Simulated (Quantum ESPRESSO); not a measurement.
# Cu3Pd (Pm-3m) in Quantum ESPRESSO: a series of runs, part 2 of 2

Quantum ESPRESSO 7.5.

## (4) Relaxation of cell and atoms, PBEsol, target pressure 30 GPa, at which the enthalpy is minimised

pw.in

```
&CONTROL
  calculation = 'vc-relax'
  prefix = 'pwscf'
  outdir = './tmp'
  pseudo_dir = './pseudo'
  tprnfor = .true.
  tstress = .true.
  disk_io = 'low'
  nstep = 40
  forc_conv_thr = 0.0004
  etot_conv_thr = 1d-05
/
&SYSTEM
  ibrav = 0
  nat = 4
  ntyp = 2
  ecutwfc = 64
  ecutrho = 515
  nbnd = 48
  occupations = 'smearing'
  smearing = 'fd'
  degauss = 0.00367493
/
&ELECTRONS
  conv_thr = 8d-10
  electron_maxstep = 120
  mixing_beta = 0.5
/
&IONS
  ion_dynamics = 'bfgs'
/
&CELL
  cell_dynamics = 'bfgs'
  press = 300
  press_conv_thr = 0.3
/
ATOMIC_SPECIES
Pd   106.4200 pd_pbesol_v1.4.uspp.F.UPF
Cu    63.5460 cu_pbesol_v1.2.uspp.F.UPF
CELL_PARAMETERS bohr
   6.9730893999    0.0000000000    0.0000000000
   0.0000000000    6.9730893999    0.0000000000
   0.0000000000    0.0000000000    6.9730893999
ATOMIC_POSITIONS bohr
Pd     0.0000000000    0.0000000000    0.0000000000
Cu     3.4865446999    3.4865446999    0.0000000000
Cu     3.4865446999    0.0000000000    3.4865446999
Cu     0.0000000000    3.4865446999    3.4865446999
K_POINTS automatic
7 7 7 0 0 0
```

Potentials or basis: GBRV 1.5 PBEsol.

Run with:

```console
$ OMP_NUM_THREADS=1 mpirun -n 2 pw.x -nk 2 -in pw.in > pw.out
```

pw.out:

```text
This program is part of the open-source Quantum ESPRESSO suite
     for quantum simulation of materials; please cite
[... 6 lines left out ...]
     using ibrav=0 with symmetry is DISCOURAGED, use correct ibrav instead

     K-points division:     npool     =       2
     Subspace diagonalization in iterative solution of the eigenvalue problem:
     a serial algorithm will be used

     G-vector sticks info
     --------------------
     sticks:   dense  smooth     PW     G-vecs:    dense   smooth      PW
     Sum        2001     989    293                67043    23583    3743

     Using Slab Decomposition

     bravais-lattice index     =            0
     lattice parameter (alat)  =       6.9731  a.u.
     unit-cell volume          =     339.0593 (a.u.)^3
     number of atoms/cell      =            4
     number of atomic types    =            2
     number of electrons       =        73.00
     number of Kohn-Sham states=           48
     kinetic-energy cutoff     =      64.0000  Ry
     charge density cutoff     =     515.0000  Ry
     scf convergence threshold =      8.0E-10
     mixing beta               =       0.5000
     number of iterations used =            8  plain     mixing
     energy convergence thresh.=      1.0E-05
     force convergence thresh. =      4.0E-04
     press convergence thresh. =      3.0E-01
     Exchange-correlation= SLA  PW   PSX  PSC
                           (   1   4  10   8   0   0   0)
     nstep                     =           40

     celldm(1)=   6.973089  celldm(2)=   0.000000  celldm(3)=   0.000000
     celldm(4)=   0.000000  celldm(5)=   0.000000  celldm(6)=   0.000000

     crystal axes: (cart. coord. in units of alat)
               a(1) = (   1.000000   0.000000   0.000000 )
               a(2) = (   0.000000   1.000000   0.000000 )
               a(3) = (   0.000000   0.000000   1.000000 )

     reciprocal axes: (cart. coord. in units 2 pi/alat)
               b(1) = (  1.000000  0.000000  0.000000 )
               b(2) = (  0.000000  1.000000  0.000000 )
               b(3) = (  0.000000  0.000000  1.000000 )

     PseudoPot. # 1 for Pd read from file:
     pd_pbesol_v1.4.uspp.F.UPF
     Pseudo is Ultrasoft + core correction, Zval = 16.0
     Generated by new atomic code, or converted to UPF format
     Using radial grid of  887 points,  6 beta functions with:
                l(1) =   0
                l(2) =   0
                l(3) =   1
                l(4) =   1
                l(5) =   2
                l(6) =   2
     Q(r) pseudized with  8 coefficients,  rinner =    1.130   1.130   1.130
                                                       1.130   1.130

     PseudoPot. # 2 for Cu read from file:
     cu_pbesol_v1.2.uspp.F.UPF
     Pseudo is Ultrasoft + core correction, Zval = 19.0
     Generated by new atomic code, or converted to UPF format
     Using radial grid of  867 points,  6 beta functions with:
                l(1) =   0
                l(2) =   0
                l(3) =   1
                l(4) =   1
                l(5) =   2
                l(6) =   2
     Q(r) pseudized with  8 coefficients,  rinner =    1.150   1.150   1.150
                                                       1.150   1.150

     atomic species   valence    mass     pseudopotential
     Pd               16.00   106.42000     Pd( 1.00)
     Cu               19.00    63.54600     Cu( 1.00)

     48 Sym. Ops., with inversion, found

   Cartesian axes

     site n.     atom                  positions (alat units)
         1        Pd     tau(   1) = (   0.0000000   0.0000000   0.0000000  )
         2        Cu     tau(   2) = (   0.5000000   0.5000000   0.0000000  )
         3        Cu     tau(   3) = (   0.5000000   0.0000000   0.5000000  )
         4        Cu     tau(   4) = (   0.0000000   0.5000000   0.5000000  )

     number of k points=    20  Fermi-Dirac smearing, width (Ry)=  0.0037
                       cart. coord. in units 2pi/alat
        k(    1) = (   0.0000000   0.0000000   0.0000000), wk =   0.0058309
        k(    2) = (   0.0000000   0.0000000   0.1428571), wk =   0.0349854
        k(    3) = (   0.0000000   0.0000000   0.2857143), wk =   0.0349854
        k(    4) = (   0.0000000   0.0000000   0.4285714), wk =   0.0349854
        k(    5) = (   0.0000000   0.1428571   0.1428571), wk =   0.0699708
        k(    6) = (   0.0000000   0.1428571   0.2857143), wk =   0.1399417
[... 12 lines left out ...]
        k(   19) = (   0.2857143   0.4285714   0.4285714), wk =   0.1399417
        k(   20) = (   0.4285714   0.4285714   0.4285714), wk =   0.0466472

     Dense  grid:    67043 G-vectors     FFT dimensions: (  54,  54,  54)

     Smooth grid:    23583 G-vectors     FFT dimensions: (  36,  36,  36)

     Initial potential from superposition of free atoms

     starting charge      69.5000, renormalised to      73.0000

     negative rho (up, down):  7.828E-02 0.000E+00
     Starting wfcs are   51 randomized atomic wfcs

     Self-consistent Calculation

     iteration #  1     ecut=    64.00 Ry     beta= 0.50
     Davidson diagonalization with overlap
     ethr =  1.00E-02,  avg # of iterations =  3.8

     negative rho (up, down):  7.636E-02 0.000E+00

     total energy              =   -1403.26028077 Ry
     estimated scf accuracy    <      13.33727025 Ry

     iteration #  2     ecut=    64.00 Ry     beta= 0.50
     Davidson diagonalization with overlap
     ethr =  1.00E-02,  avg # of iterations =  3.0

     negative rho (up, down):  7.789E-02 0.000E+00

     total energy              =   -1407.99183364 Ry
     estimated scf accuracy    <       9.67885714 Ry
[... 61 lines left out ...]
     total energy              =   -1409.20869714 Ry
     estimated scf accuracy    <       0.00000226 Ry

     iteration # 10     ecut=    64.00 Ry     beta= 0.50
     Davidson diagonalization with overlap
     ethr =  3.09E-09,  avg # of iterations =  2.0

     negative rho (up, down):  7.838E-02 0.000E+00

     total energy              =   -1409.20869746 Ry
     estimated scf accuracy    <       0.00000052 Ry

[... 41 further cycles ...]
     iteration #  5     ecut=    64.00 Ry     beta= 0.50
     Davidson diagonalization with overlap
     ethr =  4.91E-05,  avg # of iterations =  2.1

     negative rho (up, down):  7.620E-02 0.000E+00

     total energy              =   -1409.17371223 Ry
     estimated scf accuracy    <       0.00266302 Ry

     iteration #  6     ecut=    64.00 Ry     beta= 0.50
     Davidson diagonalization with overlap
     ethr =  3.65E-06,  avg # of iterations =  3.0

     negative rho (up, down):  7.627E-02 0.000E+00

     total energy              =   -1409.17408569 Ry
     estimated scf accuracy    <       0.00005787 Ry

     iteration #  7     ecut=    64.00 Ry     beta= 0.50
     Davidson diagonalization with overlap
     ethr =  7.93E-08,  avg # of iterations =  3.5
[... 51 lines left out ...]
     iteration # 13     ecut=    64.00 Ry     beta= 0.50
     Davidson diagonalization with overlap
     ethr =  1.17E-13,  avg # of iterations =  3.0

     negative rho (up, down):  7.629E-02 0.000E+00

     total energy              =   -1409.17411021 Ry
     estimated scf accuracy    <          6.9E-11 Ry

     iteration # 14     ecut=    64.00 Ry     beta= 0.50
     Davidson diagonalization with overlap
     ethr =  1.00E-13,  avg # of iterations =  2.0

     negative rho (up, down):  7.629E-02 0.000E+00

     End of self-consistent calculation

          k = 0.0000 0.0000 0.0000 (  2517 PWs)   bands (ev):

   -92.1019 -92.0800 -92.0800 -49.7016 -49.7016 -49.7016 -49.6210 -49.6210
   -49.6210 -49.5942 -49.5942 -49.5942 -30.2238 -30.2238 -30.2238  10.1952
    13.7921  13.7921  14.7186  14.7186  14.7186  14.8785  16.9061  16.9061
    16.9061  18.0430  18.0430  18.6398  18.8187  18.8187  18.8187  19.2355
    19.2355  19.7714  19.7714  19.7714  22.0323  22.0323  22.0323  29.4697
    29.8383  29.8383  33.1426  33.1426  33.1426  35.8002  35.8002  35.8002

          k = 0.0000 0.0000 0.1502 (  2521 PWs)   bands (ev):

   -92.1010 -92.0810 -92.0800 -49.6988 -49.6988 -49.6967 -49.6218 -49.6218
   -49.6211 -49.5994 -49.5962 -49.5962 -30.2270 -30.2239 -30.2239  10.4739
    13.9196  13.9301  14.8065  14.8245  14.8245  14.9677  16.8005  16.9862
    16.9862  17.9523  18.0739  18.4440  18.4440  18.5523  18.8189  19.0562
    19.1396  19.2773  19.2773  19.7650  20.9193  22.9612  22.9612  29.5849
    29.7587  31.2830  32.6918  32.8482  32.8482  34.8438  35.3914  35.3914
[... 147 lines left out ...]
   -92.0889 -92.0869 -92.0860 -49.7336 -49.6720 -49.6637 -49.6634 -49.6298
   -49.6184 -49.5944 -49.5941 -49.5867 -30.2358 -30.2354 -30.2310  13.7697
    14.1313  14.1481  15.1678  16.2175  16.5898  16.6018  16.8949  16.9863
    17.0491  17.0806  17.1445  17.1831  17.3687  17.4104  17.4383  18.5208
    18.7108  18.9660  19.1151  19.3355  20.3643  20.9720  21.7779  26.2938
    27.3868  27.5148  29.2518  37.3140  38.2092  39.0709  39.8754  40.6686

          k = 0.4506 0.4506 0.4506 (  2500 PWs)   bands (ev):

   -92.0880 -92.0869 -92.0869 -49.7442 -49.6724 -49.6721 -49.6721 -49.6182
   -49.6182 -49.5868 -49.5868 -49.5864 -30.2349 -30.2344 -30.2344  13.7414
    13.8577  13.8577  15.0231  16.5697  16.5697  16.7579  16.9087  16.9087
    16.9318  16.9318  17.0144  17.8580  18.0892  18.0892  18.6575  18.6860
    18.9284  18.9284  19.1822  19.1822  20.1878  20.4489  20.4489  26.1559
    26.1559  26.4716  27.5196  40.0701  40.0701  40.5750  41.0638  41.2150

     the Fermi energy is    20.1203 ev

!    total energy              =   -1409.17411021 Ry
     estimated scf accuracy    <          4.1E-13 Ry
     smearing contrib. (-TS)   =      -0.00077651 Ry
     internal energy E=F+TS    =   -1409.17333370 Ry

     The total energy is F=E-TS. E is the sum of the following terms:
     one-electron contribution =    -792.15314787 Ry
     hartree contribution      =     453.03154420 Ry
     xc contribution           =    -146.80308740 Ry
     ewald contribution        =    -923.24864263 Ry

     convergence has been achieved in  14 iterations

     negative rho (up, down):  7.629E-02 0.000E+00

     Forces acting on atoms (cartesian axes, Ry/au):

     atom    1 type  1   force =     0.00000000    0.00000000    0.00000000
     atom    2 type  2   force =     0.00000000    0.00000000    0.00000000
     atom    3 type  2   force =     0.00000000    0.00000000    0.00000000
     atom    4 type  2   force =     0.00000000    0.00000000    0.00000000

     Total force =     0.000000     Total SCF correction =     0.000000

     Computing stress (Cartesian axis) and pressure

     negative rho (up, down):  7.629E-02 0.000E+00
          total   stress  (Ry/bohr**3)                   (kbar)     P=      304.13
   0.00206746   0.00000000   0.00000000          304.13        0.00        0.00
   0.00000000   0.00206746   0.00000000            0.00      304.13        0.00
   0.00000000   0.00000000   0.00206746            0.00        0.00      304.13

=------------------------------------------------------------------------------=
   JOB DONE.
=------------------------------------------------------------------------------=
```

What came out:

```yaml
Free_energy: -19172.7905 eV
Relaxed_volume: 10.81 Å³/atom
Relaxed_cell: a = 3.510 Å, b = 3.510 Å, c = 3.510 Å, α = 90.00°, β = 90.00°, γ = 90.00°
Space_group_after_relaxing_to_0.05_Å: Pm-3m (No. 221)
Energy_change_on_relaxing_the_enthalpy_is_what_falls: +113.7 meV/atom
Ionic_steps: 5
Pressure_after_relaxing: 30.4 GPa
Band_gap_on_the_k_mesh: none (metal or under the smearing width)
```

Step by step:
```tsv
step	energy change (eV)	largest force (eV/Å)	pressure (GPa)	volume (Å³)
1	0.0000	0.0000	-4.27	50.24
2	0.7311	0.0000	40.21	41.97
3	0.3866	0.0000	27.26	43.62
4	0.4507	0.0000	29.84	43.26
5	0.4548	0.0000	30.00	43.23
```

Final structure:
```
Pd Cu
1.0
     3.50974    0.00000    0.00000
     0.00000    3.50974    0.00000
     0.00000    0.00000    3.50974
Pd Cu
1 3
Direct
  0.00000 0.00000 0.00000
  0.50000 0.50000 0.00000
  0.50000 0.00000 0.50000
  0.00000 0.50000 0.50000
```

## (5) Overview

| cell | gap on the mesh (eV) | pressure (GPa) |
| --- | --- | --- |
| relaxed to 10 GPa | none | 10.2 |
| relaxed to 20 GPa | none | 20.3 |
| relaxed to 30 GPa | none | 30.4 |

Alike in all rows: task relaxation of cell and atoms; level PBEsol; potentials or basis GBRV 1.5 PBEsol; no spin polarisation; k mesh 7 × 7 × 7; cutoff (eV) 871; smearing fermi-dirac 0.05 eV.

Total energies depend on the potentials used, so only differences within one code and one set of settings carry meaning.
